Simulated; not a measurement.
**All-electron card of KAuS**

```yaml
crystal:
  lattice:
    - [3.15200, -3.92500, 0.00000]
    - [3.15200, 3.92500, 0.00000]
    - [0.00000, 0.00000, 6.52000]
  atoms:
    - { symbol: K, position: [0.62700, 0.37300, 0.25000] }
    - { symbol: K, position: [0.37300, 0.62700, 0.75000] }
    - { symbol: S, position: [0.20800, 0.79200, 0.25000] }
    - { symbol: S, position: [0.79200, 0.20800, 0.75000] }
    - { symbol: Au, position: [0.00000, 0.00000, 0.00000] }
    - { symbol: Au, position: [0.00000, 0.00000, 0.50000] }
```

Atoms are numbered in the order listed.

The cell is COD entry 1510204, as deposited and not checked against the literature; nothing was relaxed.

No spin–orbit coupling, which matters for the heavy atoms here.

All numbers are computed: DFT, PBE, all-electron LAPW, scalar-relativistic; DFT, PBE, PAW with the program's default frozen-core files, scalar-relativistic.

For LAPW: a Γ-centred 5×5×4 k mesh, Fermi–Dirac smearing of 0.03 eV, basis error target 1 meV/atom, no spin polarisation. PAW takes a cutoff of 420 eV at this cell. The runs share mesh, smearing and spin set-up. Values come from LAPW unless marked.

```yaml
Pressure_at_this_cell: 2.27 GPa
Smallest_direct_gap_on_the_path: 2.25 eV
Band_gap: 2.03 eV, indirect from Y (-0.5, 0.5, 0) to the line Γ–Y (-0.5, 0.5, 0)
Bader_charges_from_the_PAW_run: K1 +0.81, S3 -0.72, Au5 -0.09 e
Stress_xx_yy_zz_compression_positive: 1.28, 2.63, 2.89 GPa
Volume_per_atom: 181.4 bohr³
```

Predict this quantity. Löwdin charges (with 0.33 e of the cell spilling out of the atomic basis, so their sizes and signs hang on that basis).

K1 0.67, S3 -0.76, Au5 0.25 e.

Give the computed value. Largest force.

0.334 eV/Å on S3.

Run times: of two timed runs behind this (inputs of 6 atoms), the shorter took 29 s of wall time and the longer 2.1 min, on 2 threads (processor not recorded). The program was a development build.
